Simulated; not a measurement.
An elastic constant from a strain scan in SiO2

Method: DFT PBEsol, scalar-relativistic, plane waves, PAW. Settings: plane waves to 420 eV, k-mesh 6×6×6 (Γ-centred), Gaussian smearing 0.05 eV. No spin polarisation. Energies are free energies at this smearing, counted from the undisturbed cell; pressure is positive in compression.

Reference structure (relaxed at this level; this form isn't the usual structure):

```
Si O
1.0
     3.99726    2.30782    2.62076
    -3.99726    2.30782    2.62076
     0.00000   -4.61564    2.62076
Si O
3 6
Direct
  0.71482 0.28518 0.50000
  0.50000 0.71482 0.28518
  0.28518 0.50000 0.71482
  0.30897 0.69103 0.50000
  0.50000 0.30897 0.69103
  0.69103 0.50000 0.30897
  0.00000 0.33361 0.66639
  0.66639 0.00000 0.33361
  0.33361 0.66639 0.00000
```

The cell is strained by ε times the Voigt pattern (0, 1, 0, 0, 0, 0) (xx, yy, zz, yz, xz, xy; engineering shear) with fractional coordinates fixed. The cell holds 9 atoms in V0 = 145.06 Å³. The stress column is τ = (1/V0) dE/dε, got from the stress tensor σ (compression positive) at each point as −det(1 + εP) σ : P(1 + εP)⁻¹, with P the pattern as a tensor.

| ε | ΔE (meV/atom) | τ (GPa) |
| --- | --- | --- |
| -0.0400 | 25.545 | -13.215 |
| -0.0300 | 14.092 | -9.613 |
| -0.0200 | 6.144 | -6.218 |
| -0.0100 | 1.508 | -3.020 |
| 0.0000 | 0.000 | -0.010 |
| 0.0100 | 1.424 | 2.823 |
| 0.0200 | 5.611 | 5.486 |
| 0.0300 | 12.397 | 7.988 |
| 0.0350 | 16.718 | 9.182 |
| 0.0400 | ? | ? |

Question: Which combination of elastic constants does this scan measure, and how large is it?

Answer: For small ε, τ = τ0 + Kε with K = pᵀCp, which for this pattern is C22 in the Cartesian frame shown. The parabola through τ at ε = -0.0100, 0 and 0.0100 has slope K = 292 GPa at zero. The energies per cell, E = NΔE, of the same two points give K = 2[E(ε₊)/ε₊ − E(ε₋)/ε₋]/[(ε₊ − ε₋)V0] = 291 GPa, in agreement. These are clamped-ion values.

Question: Predict the withheld row at ε = 0.0400 from the harmonic law, and compare.

Answer: ΔE = V0(τ0 ε + Kε²/2)/N = 23.472 meV/atom and τ = 11.68 GPa. The calculation gives 21.635 meV/atom and 10.34 GPa: the energy lies 8 % below the harmonic value, as bonds soften when stretched.

Forces appear on the atoms along this scan, and letting them relax would lower the energy and soften the response.

Cost: 10 runs of about 3.2 core-minutes in all, on Intel Xeon (Ice Lake) (shared hosts).